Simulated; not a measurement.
Au:

```
CELL_PARAMETERS angstrom
0.00000 2.03500 2.03500
2.03500 0.00000 2.03500
2.03500 2.03500 0.00000
ATOMIC_POSITIONS crystal
Au 0.00000 0.00000 0.00000
```

Base run:

```yaml
Program: an electronic-structure code
Functional: PBEsol
Potentials_or_basis: all-electron LAPW, scalar-relativistic
Cutoff: 249 eV
Density_cutoff: 997 eV
Basis_error_allowed: 0.001 eV/atom
k_mesh: 11 × 11 × 11
Occupations: fermi-dirac, width 0.05 eV
Spin: no spin polarisation
```

Its results: pressure 1.7 GPa.

Problem. After a change of settings the same cell gave: pressure 2.7 GPa. Which change was it?
A. functional from PBEsol to r2SCAN
B. k mesh from 11 × 11 × 11 to 8 × 8 × 8
C. potentials or basis from all-electron LAPW, scalar-relativistic to all-electron LAPW, non-relativistic
D. functional from PBEsol to RPBE

Solution. B.

Caveats: the k mesh is thin for a metal, which can move the energy by tens of meV per atom (some runs).

Not every run made on this cell is shown here.

Run times: 12 timed runs behind this needed 5.1 to 11 s of wall time each (median 8.1 s), on one thread of various Arm Neoverse and Intel Xeon processors. The hosts were shared, and the program was a development build.
